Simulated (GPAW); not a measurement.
Runs of GPAW 26.7.0 on Zr. The structure is hexagonal, space group P6_3/mmc (No. 194). Conventional cell: a = 3.232 Å, b = 3.232 Å, c = 5.147 Å, α = 90.00°, β = 90.00°, γ = 120.00°. Zr (site symmetry -6m2) has 12 Zr at 3.18 to 3.23 Å as nearest neighbours. 

```csv
task,level,potentials or basis,spin,cell,k mesh,band path,band points,eigensolver,optimizer,fmax,gap on the mesh (eV),pressure (GPa),relaxed volume (Å³/atom)
band structure,LDA,"the program's PAW data sets (release 1.2.1) made for this functional, pw",off,as given,9 × 9 × 5,"GMKGALHA,LM,KH",60,-,-,-,-,-6.5,-
relaxation of cell and atoms,BLYP,"PAW data sets generated in the run's folder for this functional, pw",off,relaxed,7 × 7 × 4,-,-,davidson,LBFGS,0.01 eV/Å,none,0.0,24.10
relaxation of cell and atoms,revPBE+D4,"the program's PAW data sets (release 1.2.1) made for this functional, pw",off,relaxed,9 × 9 × 5,-,-,-,LBFGS,0.01 eV/Å,none,0.0,(a)
relaxation of cell and atoms,BLYP+D3(BJ),"PAW data sets generated in the run's folder for this functional, pw",off,relaxed,9 × 9 × 5,-,-,davidson,LBFGS,0.05 eV/Å,none,-0.2,21.76
```

Alike in all rows: cutoff (eV) 600; smearing fermi-dirac 0.05 eV.

Problem. Estimate the missing entries.

Solution. (a) 23.23.

Caveats: the real-space grid changes only in steps as the cell moves (some runs); pairwise dispersion overbinds metals, which lowers pressure and volume (some runs).

A k mesh can miss the band edges, and the runs leave out spin-orbit coupling on Zr.

A gap of «none» marks a metal or a gap under the smearing width.

Runs at the PBE level aren't shown here.

Wall times with 2 atoms in the input: LDA band structure, 42 s; revPBE+D4 cell relaxation, 1.9 min; BLYP cell relaxation, 2.3 min; BLYP+D3(BJ) cell relaxation, 4.1 min. They ran on one thread of Arm Neoverse V1 or Arm Neoverse V2. The times give a sense of scale, and aren't a controlled comparison. The hosts were shared with other jobs, which can slow a run.
